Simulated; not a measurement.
A relaxation computed with an electronic-structure code, from input to last step.

```yaml
crystal:
  lattice:
    - [2.0811002741, 1.2015238035, 8.9508726996]
    - [-2.0811002741, 1.2015238035, 8.9508726996]
    - [0.0, -2.4030476069, 8.9508726996]
  atoms:
    - { symbol: Sr, position: [0.2479686706, 0.2479686706, 0.2479686706] }
    - { symbol: Sr, position: [0.7520313294, 0.7520313294, 0.7520313294] }
    - { symbol: B, position: [0.5, 0.5, 0.5] }
    - { symbol: Br, position: [0.0, 0.0, 0.0] }
    - { symbol: "N", position: [0.4495438872, 0.4495438872, 0.4495438872] }
    - { symbol: "N", position: [0.5504561128, 0.5504561128, 0.5504561128] }
basis:
  ecutwfc: 500
kpoints:
  mp_grid: { grid: [6, 6, 6] }
hamiltonian:
  xc: r2scan
scf:
  occupations: { method: gaussian, width: 0.02 }
output:
  forces: true
  stress: true
  eigenvalues: true
  write_density: true
  write_potential: true
  elf: true
  volumetric_format: npy
relax:
  adjacent_minimum: "off"
  f_tol: 0.01
  max_steps: 30
  cell: { stress_tol: 0.1, fix: [volume] }
```

```bash
dft run input.yaml --threads 1 --pin off --max-ram 2560MiB --backend cpu --events-out ev --progress --plain --runs-dir out
```

These are results of an electronic-structure code, DFT r2SCAN, scalar-relativistic, plane waves, PAW, not measurements.

The volume is held at 1.03 times that of the relaxed cell.

Of 5 frames 4 are shown, positions in Å and forces in eV/Å; the SCF threshold varies from step to step. Steps run on the plane waves of an earlier cell, with a Pulay correction in the pressure. The basis is chosen afresh for the last frame, the zero of the energies, and at times for earlier ones too; energy and pressure step there, also at an unchanged geometry.

```xyz
6
Lattice="2.0811 1.2015 8.9509 -2.0811 1.2015 8.9509 0.0000 -2.4030 8.9509" Properties=species:S:1:pos:R:3:forces:R:3 pbc="T T T" step=1 free_energy_over_end_meV_per_atom=1.20 pressure_GPa=-1.93
Sr    0.0000    0.0000    6.6586    0.0000    0.0000   -0.0822
Sr    0.0000    0.0000   20.1940    0.0000    0.0000    0.0822
B     0.0000    0.0000   13.4263    0.0000    0.0000    0.0000
Br    0.0000    0.0000    0.0000    0.0000    0.0000    0.0000
N     0.0000    0.0000   12.0714    0.0000    0.0000    0.5259
N     0.0000    0.0000   14.7812    0.0000    0.0000   -0.5259
6
Lattice="2.0810 1.2015 8.9518 -2.0810 1.2015 8.9518 0.0000 -2.4029 8.9518" Properties=species:S:1:pos:R:3:forces:R:3 pbc="T T T" step=2 free_energy_over_end_meV_per_atom=0.62 pressure_GPa=-1.35
Sr    0.0000    0.0000    6.6234    0.0000    0.0000    0.1518
Sr    0.0000    0.0000   20.2319    0.0000    0.0000   -0.1518
B     0.0000    0.0000   13.4276    0.0000    0.0000    0.0000
Br    0.0000    0.0000    0.0000    0.0000    0.0000    0.0000
N     0.0000    0.0000   12.0806    0.0000    0.0000    0.2352
N     0.0000    0.0000   14.7747    0.0000    0.0000   -0.2352
6
Lattice="2.0791 1.2003 8.9685 -2.0791 1.2003 8.9685 0.0000 -2.4007 8.9685" Properties=species:S:1:pos:R:3:forces:R:3 pbc="T T T" step=3 free_energy_over_end_meV_per_atom=0.00 pressure_GPa=-1.35
Sr    0.0000    0.0000    6.6540    0.0000    0.0000    0.0040
Sr    0.0000    0.0000   20.2515    0.0000    0.0000   -0.0040
B     0.0000    0.0000   13.4528    0.0000    0.0000    0.0000
Br    0.0000    0.0000    0.0000    0.0000    0.0000    0.0000
N     0.0000    0.0000   12.1084    0.0000    0.0000    0.0124
N     0.0000    0.0000   14.7971    0.0000    0.0000   -0.0124
6
Lattice="2.0791 1.2003 8.9685 -2.0791 1.2003 8.9685 0.0000 -2.4007 8.9685" Properties=species:S:1:pos:R:3:forces:R:3 pbc="T T T" step=5 free_energy_over_end_meV_per_atom=0.00 pressure_GPa=-1.35
Sr    0.0000    0.0000    6.6544    0.0000    0.0000    0.0000
Sr    0.0000    0.0000   20.2510    0.0000    0.0000    0.0000
B     0.0000    0.0000   13.4527    0.0000    0.0000    0.0000
Br    0.0000    0.0000    0.0000    0.0000    0.0000    0.0000
N     0.0000    0.0000   12.1085    0.0000    0.0000   -0.0005
N     0.0000    0.0000   14.7969    0.0000    0.0000    0.0005
```

Time: 3 min on 1 thread of AMD EPYC (Zen 3), with other jobs on the host, peak memory 0.8 GiB.